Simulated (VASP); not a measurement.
## KNbO3: density of states with PBE+dDsC

The system is KNbO3.

```
Nb K O
1.0
     4.02918    0.00000    0.00000
     0.00000    4.02918    0.00000
     0.00000    0.00000    4.02918
Nb K O
1 1 3
Direct
  0.50000 0.50000 0.50000
  0.00000 0.00000 0.00000
  0.50000 0.50000 0.00000
  0.50000 0.00000 0.50000
  0.00000 0.50000 0.50000
```

Measurements of this composition are mostly on another form, of space group No. 38.

| Property | Result |
| --- | --- |
| Program | VASP 6.6.1 |
| Task | density of states |
| Functional | PBE |
| Dispersion | dDsC |
| Potentials or basis | VASP PAW PBE potentials, release 54 (Nb_sv, K_sv, O) |
| Cutoff | 520 eV |
| k mesh | 5 × 5 × 5 |
| Occupations | fermi-dirac, width 0.1 eV |
| Spin | spin-orbit coupling, no magnetisation |
| Further INCAR settings | ALGO = Normal; EDIFF = 1.00e-06; NBANDS = 55 |

| Item | Value |
| --- | --- |
| Pressure | -2.9 GPa |
| Valence electrons inside the program's atomic spheres | Nb 10.30; K 7.61; O 5.05 |
| Hirshfeld charges | Nb +1.03; K +0.30; O -0.44 e |
| Dispersion energy per atom | -0.161 eV |

Wall time 2.7 min on 1 thread of Intel(R) Xeon(R) 6975P-C (Granite Rapids) (shared host), peak memory 0.34 GiB.
